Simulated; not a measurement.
## A series in volume scale on LiAg

All results are calculated. Periodic Kohn-Sham DFT of a crystal at fixed atoms, scaled to volume_scale times the given cell; pressure positive in compression, energy less spherical unpolarised free atoms, largest_vzz the field gradient of largest size among the nuclei.

The cell before it is scaled or strained (space group Pm-3m, No. 221):
```
CELL_PARAMETERS angstrom
3.12270 0.00000 0.00000
0.00000 3.12270 0.00000
0.00000 0.00000 3.12270
ATOMIC_POSITIONS crystal
Li 0.50000 0.50000 0.50000
Ag 0.00000 0.00000 0.00000
```

Settings of every row: method frozen-core PAW; functional LDA; relativity scalar; k mesh 12x12x12; filling fermi-dirac; smearing width 0.05 eV; wave cutoff 420 eV; paw set soft_2.

Atom start moment: 0 on all atoms.

Limits: PAW files made with PBE; the cell comes from a prototype or a list of computed structures and needn't be the stable phase.

| row | volume scale | V (Å³/atom) | pressure (GPa) |
| --- | --- | --- | --- |
| 1 | 0.9405 | 14.319 | -0.899 |
| 2 | 0.98 | 14.921 | -2.912 |
| 3 | 1 | 15.226 | ? |
| 4 | 1.02 | 15.53 | -4.491 |
| 5 | 1.06 | 16.139 | -5.712 |

Question: what pressure should row 3 give?

Worked fit of pressure. Take u = (V_r/V)^(2/3) − 1 with V_r = 15.226 Å³ an atom, which is twice the finite (Eulerian) strain; such expansions in the strain, on which the Birch-Murnaghan equation of state is built, carry the rest volume and the bulk modulus. The shown rows have u = 0.04179, 0.01358, -0.01309, -0.03808. Least squares give pressure = −3.7538 + 59.438 × u + 211.62 × u² GPa; a straight line predicts inner rows, each left out in turn, worse (root mean square 0.21 against 0.01 GPa). The rows lie off it by 0.001, -0.004, 0.005, -0.002 (root mean square 0.0034 GPa). The withheld row has u = 0, so the fit gives −3.7538 + 59.438 × (0) + 211.62 × (0)² = -3.754 GPa.

The calculation gave -3.752 GPa. The fit lies 0.002 GPa (0.042 % of the column's range) below it; its largest miss of a shown row is 0.005 GPa.

Timing: 5 timed runs behind this (inputs of 2 atoms) took 3.1 to 13 s of wall time each (median 3.3 s), on one thread (processor not recorded). The program was a development build.
